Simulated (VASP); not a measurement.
Sn2Pt: single point with PBE

Sn2Pt:

```
CELL_PARAMETERS angstrom
0.00000 3.27675 3.27675
3.27675 0.00000 3.27675
3.27675 3.27675 0.00000
ATOMIC_POSITIONS crystal
Sn 0.25000 0.25000 0.25000
Sn 0.75000 0.75000 0.75000
Pt 0.00000 0.00000 0.00000
```

- Program: VASP 6.6.1
- Task: single point
- Functional: PBE
- Potentials or basis: VASP PAW PBE potentials, release 64 (Sn_d, Pt)
- Cutoff: 520 eV
- k mesh: 12 × 12 × 12
- Occupations: gaussian, width 0.1 eV
- Spin: no spin polarisation
- Dipole correction: no
- Further INCAR settings: ALGO = Fast; EDIFF = 1e-07; NBANDS = 26

```
Pressure               : -0.1 GPa
Band gap on the k mesh : none (metal or under the smearing width)
```

Levels at points of the mesh, in eV from the Fermi level:
```tsv
k point	band 16	band 17	band 18	band 19	band 20	band 21	band 22	band 23
(0.00, 0.00, 0.00)	-3.37	-3.11	2.28	2.28	2.28	2.67	2.67	2.67
(0.50, 0.00, 0.00)	-3.33	-3.33	-0.56	-0.56	0.72	0.74	2.66	2.66
(0.50, 0.50, 0.00)	-3.29	-3.26	-3.13	-3.13	-0.68	2.13	6.76	6.76
```

Run time: 110 s on 1 thread of AMD EPYC 9R45 96-Core Processor (Zen 5), on a shared host, peak memory 0.26 GiB.

The run has no spin-orbit coupling, so splittings on Pt are missing.
